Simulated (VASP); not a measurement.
**LuB2Ru3: relaxation of cell and atoms with PBE**

Crystal: LuB2Ru3.

```xyz
6
Lattice="5.4571 0.0000 0.0000 -2.7285 4.7260 0.0000 0.0000 0.0000 3.0260" Properties=species:S:1:pos:R:3 pbc="T T T"
Lu    0.0000    0.0000    0.0000
B     0.0000    3.1506    0.0000
B     2.7285    1.5753    0.0000
Ru    2.7285    0.0000    1.5130
Ru    1.3643    2.3630    1.5130
Ru   -1.3643    2.3630    1.5130
```

```
Program                : VASP 6.6.1
Task                   : relaxation of cell and atoms
Functional             : PBE
Potentials or basis    : VASP PAW PBE potentials, release 64 (Lu, B, Ru_pv)
Cutoff                 : 600 eV
k mesh                 : 9 × 9 × 10
Occupations            : gaussian, width 0.05 eV
Spin                   : no spin polarisation
Dipole correction      : no
Further INCAR settings : ALGO = Normal; EDIFF = 1e-06; IBRION = 2; EDIFFG = -0.005; NSW = 100; ISIF = 3
```

* Relaxed volume: 13.06 Å³/atom
* Relaxed cell: a = 5.473 Å, b = 5.473 Å, c = 3.020 Å, α = 90.00°, β = 90.00°, γ = 120.00°
* Space group after relaxing (to 0.05 Å): P6/mmm (No. 191)
* Energy gained by relaxing: 0.3 meV/atom
* Ionic steps: 11
* Pressure after relaxing: -0.1 GPa
* Band gap on the k mesh: none (metal or under the smearing width)

The path:
| step | energy change (eV) | largest force (eV/Å) | pressure (GPa) | volume (Å³) |
| --- | --- | --- | --- | --- |
| 1 | 0.0000 | 0.0000 | 0.73 | 78.04 |
| 2 | -0.0002 | 0.0000 | -1.13 | 78.71 |
| 3 | -0.0013 | 0.0000 | -0.28 | 78.39 |
| 4 | -0.0013 | 0.0000 | -0.19 | 78.38 |
| 5 | -0.0013 | 0.0000 | -0.19 | 78.38 |
| 6 | -0.0016 | 0.0000 | 0.07 | 78.29 |
| 7 | -0.0016 | 0.0000 | 0.09 | 78.30 |
| 8 | -0.0016 | 0.0000 | 0.05 | 78.31 |
| 9 | -0.0016 | 0.0000 | 0.05 | 78.31 |
| 10 | -0.0016 | 0.0000 | 0.05 | 78.31 |
| 11 | -0.0016 | 0.0000 | -0.05 | 78.34 |

Final structure:
```
Lu B Ru
1.0
     5.47295    0.00000    0.00000
    -2.73647    4.73971    0.00000
     0.00000    0.00000    3.02008
Lu B Ru
1 2 3
Direct
  0.00000 0.00000 0.00000
  0.33333 0.66667 0.00000
  0.66667 0.33333 0.00000
  0.50000 0.00000 0.50000
  0.50000 0.50000 0.50000
  0.00000 0.50000 0.50000
```

Levels at points of the mesh, in eV from the Fermi level:
```tsv
k point	band 33	band 34	band 35	band 36	band 37	band 38	band 39	band 40
(0.00, 0.00, 0.00)	-0.71	-0.69	-0.69	0.17	0.17	0.47	1.29	2.03
(0.00, 0.00, 0.50)	-1.31	-0.68	-0.08	-0.08	0.04	0.04	1.25	1.44
```

Run time: 20 min on 1 thread of AMD EPYC 9R45 96-Core Processor (Zen 5), on a shared host, peak memory 0.41 GiB.

Spin-orbit coupling is left out, which matters for the levels of Lu. Zero-point motion and thermal expansion aren't in these numbers.
